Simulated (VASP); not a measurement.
Crystal: In2Au.

```xyz
3
Lattice="0.0000 3.2510 3.2510 3.2510 0.0000 3.2510 3.2510 3.2510 0.0000" Properties=species:S:1:pos:R:3 pbc="T T T"
Au    0.0000    0.0000    0.0000
In    4.8765    4.8765    4.8765
In    1.6255    1.6255    1.6255
```

Program: VASP 6.6.1. Alike in all runs: task band structure; potentials or basis VASP PAW PBE potentials, release 64 (Au, In_d); cell as given; cutoff (eV) 520; smearing fermi-dirac 0.05 eV.

**Question.** Order these runs on this cell by their pressure, lowest first.
A. level BLYP; spin off; k mesh 7 × 7 × 7
B. level PW91; spin off; k mesh 7 × 7 × 7
C. level PBEsol; spin SOC, no magnetisation; k mesh 5 × 5 × 5
D. level RPBE; spin off; k mesh 7 × 7 × 7

**Answer.** C (0.9 GPa), B (6.3 GPa), D (8.3 GPa), A (12.5 GPa).

Caveats: the PAW data sets were made with another functional, which shifts forces and pressure a little.

Runs at the PBE level aren't shown here.

Timing: 4 timed runs behind this (inputs of 3 atoms) took 1.7 to 9.7 min of wall time each, on one MPI rank of Intel Xeon Platinum 8488C (Sapphire Rapids). The hosts were shared, so the times are rough.
